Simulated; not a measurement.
## Trial structures of In2SbAs: starts and ends

Theory: DFT PBE, scalar-relativistic, plane waves, PAW. Settings: cutoff 420 eV, Γ-centred meshes spaced at most about 0.3 Å⁻¹, and about 0.25 Å⁻¹ or finer for metals (2π included), Gaussian smearing. No spin polarisation in the final relaxations.

Each guess was relaxed in cell and atoms at zero pressure, within the symmetry of its start. All energies are static (0 K, no zero-point motion). Coordination counts As or Sb atoms around In (for each partner element, those within 1.25 times its shortest distance or 1.15 times the sum of covalent radii, where it is the nearest in units of that sum or under 1.3; a plus sign parts groups by distance over the sum of covalent radii; a slash parts the counts of unlike sites).

```
guess                 made from  start group  V start (Å³/atom)  end group  V end (Å³/atom)  coordination at the end  gap on mesh (eV)  E over the lowest end (meV/atom)
    1               random cell         I4mm               28.1       I4mm             27.7                     In 4                 0                               210
    2               random cell         Amm2               28.4          ?                ?                        ?                 ?                                 ?
    3               random cell        P-6m2               32.2      P-6m2             36.5                   In 2/6                 0                               591
    4  a Materials Project cell          R3m               33.0        R3m             33.0                     In 4                 0                                 0
```

Guess 2 as it starts:

```cif
data_structure
_symmetry_space_group_name_H-M 'Amm2'
_symmetry_Int_Tables_number 38
_cell_length_a 5.9862
_cell_length_b 7.0000
_cell_length_c 5.4301
_cell_angle_alpha 90.000
_cell_angle_beta 90.000
_cell_angle_gamma 90.000
_cell_volume 227.54
loop_
_atom_site_label
_atom_site_type_symbol
_atom_site_symmetry_multiplicity
_atom_site_Wyckoff_symbol
_atom_site_fract_x
_atom_site_fract_y
_atom_site_fract_z
_atom_site_occupancy
In1 In 4 e 0.50000 0.83801 0.52170 1
Sb1 Sb 2 b 0.50000 0.00000 0.05251 1
As1 As 2 a 0.00000 0.00000 0.86944 1
```

Q: Predict the end of this guess and its energy over the lowest end.

A: It ends in space group Amm2 (No. 38), with a = 3.802 Å, b = 9.907 Å, c = 6.244 Å, 29.4 Å³/atom and no gap. It lies 271 meV/atom over the lowest end, above guess 1 and below guess 3. Counting As or Sb atoms around In, this end has In 4+1 and the lowest (guess 4) has In 4.

Space group Amm2 (No. 38). a = 3.802 Å, b = 9.907 Å, c = 6.244 Å, α = 90.00°, β = 90.00°, γ = 90.00°
| atom | site | symmetry | x | y | z |
| --- | --- | --- | --- | --- | --- |
| In | 4e | m.. | 0.5000 | 0.8194 | 0.5448 |
| Sb | 2b | mm2 | 0.5000 | 0.0000 | 0.1046 |
| As | 2a | mm2 | 0.0000 | 0.0000 | 0.7712 |

Energies over the elements count from the elements' standard structures at the same level, with no fitted energy shifts.

Q: Is the lowest end bound against the elements?

A: Yes: its formation energy is −0.16 eV/atom. A negative formation energy is needed for stability but isn't enough: competing phases decide.

Spin–orbit coupling, which can matter for Sb, is left out. The zero gap of R3m may come from the functional, which often closes small gaps. The reference form of As is held partly by dispersion forces, which this level lacks. Cells relaxed within their symmetry can be saddle points. Some types were kept out of the candidates beforehand, so the set may lack a known form.

Timing: 4 of the runs behind this (PBE cell relaxation; inputs of 4 atoms) took 4.4 to 10 min of wall time each, on one thread of Intel Xeon at 2.7 GHz. Launch command: `dft run input.yaml --threads 1 --pin off --max-ram 2560MiB --backend cpu --events-out ev --progress --plain --runs-dir out`. The hosts were shared with other jobs. The program was a development build.
